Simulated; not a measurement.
Zr: pressure against volume scale

All results are calculated. Periodic Kohn-Sham DFT of a crystal at fixed atoms, scaled to volume_scale times the given cell; pressure positive in compression, energy less spherical unpolarised free atoms, largest_vzz the field gradient of largest size among the nuclei.

The cell before it is scaled or strained (space group Im-3m, No. 229):
```
Zr
1.0
     -1.8100     1.8100     1.8100
      1.8100    -1.8100     1.8100
      1.8100     1.8100    -1.8100
Zr
1
Direct
  0.00000 0.00000 0.00000
```

Settings of every row: method frozen-core PAW; functional PBE; relativity scalar; k mesh 14x14x14; filling fermi-dirac; smearing width 0.08 eV; wave cutoff 420 eV; paw set soft_2.

Atom start moment: 0 on all atoms.

| row | volume scale | V (Å³/atom) | pressure (GPa) |
| --- | --- | --- | --- |
| 1 | 0.94 | 22.296 | 2.234 |
| 2 | 0.95 | 22.533 | ? |
| 3 | 0.96 | 22.77 | 0.323 |
| 4 | 0.98 | 23.245 | -1.432 |
| 5 | 0.99 | 23.482 | -2.255 |
| 6 | 1 | 23.719 | -3.044 |
| 7 | 1.01 | 23.956 | -3.801 |
| 8 | 1.02 | 24.193 | -4.525 |
| 9 | 1.04 | 24.668 | -5.885 |
| 10 | 1.05 | 24.905 | -6.522 |
| 11 | 1.06 | 25.142 | -7.133 |

Question: what pressure should row 2 give?

Worked fit of pressure. Take u = (V_r/V)^(2/3) − 1 with V_r = 23.837 Å³ an atom, which is twice the finite (Eulerian) strain; such expansions in the strain, on which the Birch-Murnaghan equation of state is built, carry the rest volume and the bulk modulus. The shown rows have u = 0.04556, 0.031, 0.01691, 0.01005, 0.00331, -0.00331, -0.00983, -0.02259, -0.0288, -0.03491. Least squares give pressure = −3.4246 + 114.01 × u + 223.47 × u² GPa; a straight line predicts inner rows, each left out in turn, worse (root mean square 0.12 against 0.0014 GPa). The rows lie off it by 0.000, -0.001, 0.001, 0.001, 0.001, -0.001, -0.001, 0.001, 0.001, -0.001. The pressure vanishes at u = 0.0285, or V = 22.85 Å³ an atom, and there the bulk modulus at fixed shape and fractions is B = −V dP/dV = (2/3)(1 + u) dP/du = 86.9 GPa. The withheld row has u = 0.03822, so the fit gives −3.4246 + 114.01 × (0.03822) + 223.47 × (0.03822)² = 1.259 GPa.

The calculation gave 1.258 GPa. The fit lies 0.001 GPa (0.011 % of the column's range) above it, one unit of the last digit.

Time and hardware: 11 timed runs behind this took 2 to 6.5 s of wall time each (median 2.2 s), on one thread of Arm Neoverse V2. Launch command: `dft run input.yaml --threads 1 --pin off --max-ram 3072MiB --backend cpu --events-out ev --progress --plain --runs-dir out`. The hosts were shared, and the program was a development build.
